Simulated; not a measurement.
The system is BiClO.

```
CELL_PARAMETERS angstrom
3.88551 0.00000 0.00000
0.00000 3.88551 0.00000
0.00000 0.00000 7.34890
ATOMIC_POSITIONS crystal
Bi 0.00000 0.50000 0.67096
Bi 0.50000 0.00000 0.32904
Cl 0.50000 0.00000 0.85280
Cl 0.00000 0.50000 0.14720
O 0.50000 0.50000 0.50000
O 0.00000 0.00000 0.50000
```

Base run:

| Item | Value |
| --- | --- |
| Program | unnamed code |
| Functional | LDA |
| Potentials or basis | built-in PAW |
| Cutoff | 420 eV |
| Density cutoff | 1680 eV |
| k mesh | 7 × 7 × 4 |
| Occupations | fermi-dirac, width 0.05 eV |
| Spin | no spin polarisation |

Its results: band gap on the k mesh 2.49 eV, indirect (least direct gap 2.85 eV); pressure -3.1 GPa; largest force 0.120 eV/Å.

Q: The run is repeated on the same cell with these changes: functional from LDA to BLYP. What comes out?

A: Band gap on the k mesh 2.74 eV, indirect (least direct gap 3.11 eV); pressure 8.6 GPa; largest force 0.573 eV/Å.

BLYP binds less tightly than LDA, so the same cell stands under more pressure.

Caveats: spin-orbit coupling is left out, which as a rule narrows the gap of such compounds by several tenths of an eV; the PAW data sets come from PBE, with cores solved anew for the run's functional, which leaves a small shift of forces and pressure; the potentials were made for another functional, which shifts forces and pressure (some runs).

Not every run made on this cell is shown here.

Wall time of the runs with 6 atoms in the input: LDA band structure, 22 s; BLYP band structure, 22 s. They ran on 2 threads of Intel Xeon at 2.5 GHz (Skylake/Cascade Lake). Launch command: `dft run input.yaml --threads 2 --pin off --max-ram 5632MiB --backend cpu --events-out ev --progress --plain --runs-dir out`. Each time covers all that its run computed. The hosts were shared, so the times are rough. The program was a development build.
